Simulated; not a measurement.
## SiC with Fe replacing Si, one structure, two calculations

Cell: a supercell of SiC (wurtzite type, P6_3mc) built from a structure deposited in the COD, with the ions relaxed around the defect (PBE).

```cif
data_structure
_symmetry_space_group_name_H-M 'P 1'
_symmetry_Int_Tables_number 1
_cell_length_a 6.1520
_cell_length_b 9.2280
_cell_length_c 10.0960
_cell_angle_alpha 90.000
_cell_angle_beta 90.000
_cell_angle_gamma 120.000
_cell_volume 496.37
loop_
_atom_site_label
_atom_site_type_symbol
_atom_site_fract_x
_atom_site_fract_y
_atom_site_fract_z
_atom_site_occupancy
Fe1 Fe 0.16707 0.22339 0.00441 1
Si2 Si 0.16664 0.22220 0.50148 1
Si3 Si 0.16708 0.55441 0.00167 1
Si4 Si 0.16638 0.55570 0.50243 1
Si5 Si 0.16866 0.89086 0.00176 1
Si6 Si 0.16690 0.88868 0.50256 1
Si7 Si 0.66620 0.22175 0.00192 1
Si8 Si 0.66658 0.22207 0.50271 1
Si9 Si 0.66602 0.55595 0.00139 1
Si10 Si 0.66752 0.55598 0.50237 1
Si11 Si 0.66580 0.88900 0.00140 1
Si12 Si 0.66586 0.88831 0.50261 1
Si13 Si 0.33284 0.11146 0.25286 1
Si14 Si 0.33391 0.11098 0.75272 1
Si15 Si 0.33284 0.44358 0.25261 1
Si16 Si 0.33415 0.44540 0.75271 1
Si17 Si 0.33305 0.77751 0.25157 1
Si18 Si 0.33257 0.77726 0.75362 1
Si19 Si 0.83422 0.11127 0.25271 1
Si20 Si 0.83220 0.11060 0.75273 1
Si21 Si 0.83296 0.44394 0.25137 1
Si22 Si 0.83334 0.44426 0.75276 1
Si23 Si 0.83359 0.77802 0.25147 1
Si24 Si 0.83357 0.77761 0.75301 1
C25 C 0.16658 0.22208 0.20156 1
C26 C 0.16662 0.22231 0.68943 1
C27 C 0.16661 0.55524 0.19018 1
C28 C 0.16570 0.55569 0.68946 1
C29 C 0.16711 0.88910 0.19023 1
C30 C 0.16615 0.88821 0.68966 1
C31 C 0.66630 0.22173 0.19041 1
C32 C 0.66742 0.22312 0.68924 1
C33 C 0.66683 0.55577 0.18999 1
C34 C 0.66812 0.55579 0.68946 1
C35 C 0.66620 0.88869 0.19002 1
C36 C 0.66573 0.88760 0.68982 1
C37 C 0.33429 0.11025 0.44137 1
C38 C 0.34011 0.10648 0.93656 1
C39 C 0.33481 0.44623 0.44132 1
C40 C 0.34339 0.45698 0.93593 1
C41 C 0.33292 0.77749 0.43974 1
C42 C 0.32985 0.77582 0.94104 1
C43 C 0.83090 0.11000 0.44135 1
C44 C 0.81811 0.10510 0.93658 1
C45 C 0.83319 0.44428 0.43942 1
C46 C 0.83329 0.44451 0.94024 1
C47 C 0.83377 0.77810 0.43966 1
C48 C 0.83607 0.77925 0.94043 1
```

Atoms are numbered from 1 in the order listed; like atoms form one site, named after its first atom.

First run. All values are calculated (DFT, PBE, plane waves and PAW, scalar-relativistic, collinear spin, 420 eV cutoff, Γ-centred 4×3×2 k-points, Fermi–Dirac smearing 0.01 eV, cell charge -1), not measured. Start moments as typed (μB): 5 on each Fe, none on the rest. The program fits them to the shells of the files, so those used differ somewhat.

| site | atom | V_zz (10²¹ V/m²) | η | m (μB) |
| --- | --- | --- | --- | --- |
| Fe | 1 | -3.76 | 0.98 | 2.94 |
| Si3 | 3 | -1.02 | 0.97 | 0.01 |
| Si5 | 5 | -1.02 | 0.82 | 0.01 |
| Si7 | 7 | -1.00 | 0.60 | 0.01 |
| Si11 | 11 | -1.09 | 0.63 | 0.01 |
| Si14 | 14 | -0.90 | 0.11 | 0.01 |
| Si18 | 18 | -0.15 | 0.14 | 0.00 |
| Si20 | 20 | -0.95 | 0.15 | 0.01 |
| C25 | 25 | -0.68 | 0.11 | 0.06 |
| C26 | 26 | 0.068 | 0.72 | 0.01 |
| C38 | 38 | -0.44 | 0.57 | 0.06 |
| C40 | 40 | -0.77 | 0.26 | 0.08 |
| C44 | 44 | -0.45 | 0.53 | 0.05 |
| C48 | 48 | 0.33 | 0.94 | 0.01 |

Second run. The same atoms and settings, except that the functional is r2SCAN and the cutoff is 500 eV.

**Question.** What does the second run give?

**Answer.** 

```json
{"site": "Fe", "atom": "1", "V_zz": "0.53", "η": "0.09", "change of V_zz": "–", "m (μB)": "3.32"}
{"site": "Si3", "atom": "3", "V_zz": "1.07", "η": "0.94", "change of V_zz": "–", "m (μB)": "0.01"}
{"site": "Si5", "atom": "5", "V_zz": "-1.12", "η": "0.89", "change of V_zz": "-0.10", "m (μB)": "0.01"}
{"site": "Si7", "atom": "7", "V_zz": "0.98", "η": "0.70", "change of V_zz": "–", "m (μB)": "0.01"}
{"site": "Si11", "atom": "11", "V_zz": "-1.19", "η": "0.70", "change of V_zz": "-0.10", "m (μB)": "0.01"}
{"site": "Si14", "atom": "14", "V_zz": "-0.97", "η": "0.13", "change of V_zz": "-0.07", "m (μB)": "0.01"}
{"site": "Si18", "atom": "18", "V_zz": "-0.14", "η": "0.34", "change of V_zz": "+0.01", "m (μB)": "0.00"}
{"site": "Si20", "atom": "20", "V_zz": "-1.00", "η": "0.16", "change of V_zz": "-0.05", "m (μB)": "0.01"}
{"site": "C25", "atom": "25", "V_zz": "-0.74", "η": "0.06", "change of V_zz": "-0.06", "m (μB)": "0.07"}
{"site": "C26", "atom": "26", "V_zz": "0.12", "η": "0.53", "change of V_zz": "+0.05", "m (μB)": "0.01"}
{"site": "C38", "atom": "38", "V_zz": "-0.86", "η": "0.48", "change of V_zz": "–", "m (μB)": "0.11"}
{"site": "C40", "atom": "40", "V_zz": "-0.80", "η": "0.40", "change of V_zz": "-0.03", "m (μB)": "0.08"}
{"site": "C44", "atom": "44", "V_zz": "-0.88", "η": "0.36", "change of V_zz": "-0.43", "m (μB)": "0.10"}
{"site": "C48", "atom": "48", "V_zz": "0.38", "η": "0.74", "change of V_zz": "+0.05", "m (μB)": "0.01"}
```

The largest change of V_zz along a kept axis is on C44, from -0.45 to -0.88. The whole tensor moves most on Fe, by 3.93 along its most changed direction. Where |V_zz| stays above 0.1 and the axes keep their order, η moves most on Si18, from 0.14 to 0.34. On C32 (not in the table) V_xx and V_yy change places (or their axes turn by over 50°), so the two values of η hide a larger change. On Fe, Si3, Si7, C38 the largest principal value lies along another axis in the second run, so the two V_zz can't be compared directly. The table leaves out 34 of the 48 sites, with |V_zz| up to 1.34; their tensors move by 0.07 at most along any direction. The statements above cover all sites. The absolute magnetisation of the cell goes from 4.5 to 5.0 μB. Isomer shifts (Fe against α-Fe, from the density at the nucleus and a line fitted to measured compounds for each functional; the lines scatter by about 0.1 mm/s, so smaller changes between functionals mean little): Fe -0.17 → -0.19 mm/s. The first run finds no gap above 0.1 eV, the second does.

The defect repeats with the cell of 48 atoms, so it feels its images: sites between two images don't show the values beside a lone defect, and zeros or small values of η there can come from the images' arrangement. C and Si carry a gradient in the pure host already, so the values there aren't the defect's effect alone. A uniform background compensates the cell's charge. With these PAW files V_zz is typically within 2 to 3 % of all-electron values, but misses above 10 % occur on Fe.
For the first run: The defect cell has no gap above 0.1 eV on its mesh, so the values can hang on the smearing and the k-mesh.
For the second run: The program didn't check the stability of this electronic state in full, so a lower one may lie near. With a gap of 0.7 eV on this mesh, small gradients can still move by 0.1 × 10²¹ V/m² or more as the k-mesh gets denser.

Time and hardware: of two timed runs behind this (inputs of 48 atoms), the shorter took 5.7 min of wall time and the longer 7.1 min, on 4 threads of Arm Neoverse V2. Launch command: `dft run input.yaml --threads 4 --pin off --max-ram 8192MiB --backend cpu --events-out ev --progress --plain --runs-dir out`. The machines were shared with other jobs. The program was a development build.
